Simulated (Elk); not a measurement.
# Be2C in Elk: the effect of functional

The system is Be2C.

```
C Be
1.0
     0.00000    2.16500    2.16500
     2.16500    0.00000    2.16500
     2.16500    2.16500    0.00000
C Be
1 2
Direct
  0.00000 0.00000 0.00000
  0.75000 0.75000 0.75000
  0.25000 0.25000 0.25000
```

Alike in all runs:

```yaml
Program: Elk 11.2.3 (patched build)
Task: band structure
Potentials_or_basis: APW+lo
rgkmax: 8
k_mesh: 11 × 11 × 11
Occupations: fermi-dirac, width 0.05 eV
Spin: no spin polarisation
```

One run gave: gap on the mesh 1.17 eV. Which functional did it use?
A. PBEsol
B. TB-mBJ
C. LDA

A.

```csv
functional,gap on the mesh (eV)
PBEsol,1.17
LDA,1.28
TB-mBJ,1.89
```

Caveats: the mesh misses the band edges, which the band path finds closer together; some core charge leaks from the spheres; this is a model potential without an energy functional, so only levels have meaning (some runs).

Wall-clock times with 3 atoms in the input: PBEsol band structure, 9.3 s; LDA band structure, 9.9 s; TB-mBJ band structure, 17 s. They ran on 4 threads of AMD EPYC 7R43 (Zen 3). This isn't a like-for-like benchmark. The hosts were shared, so the times are rough.
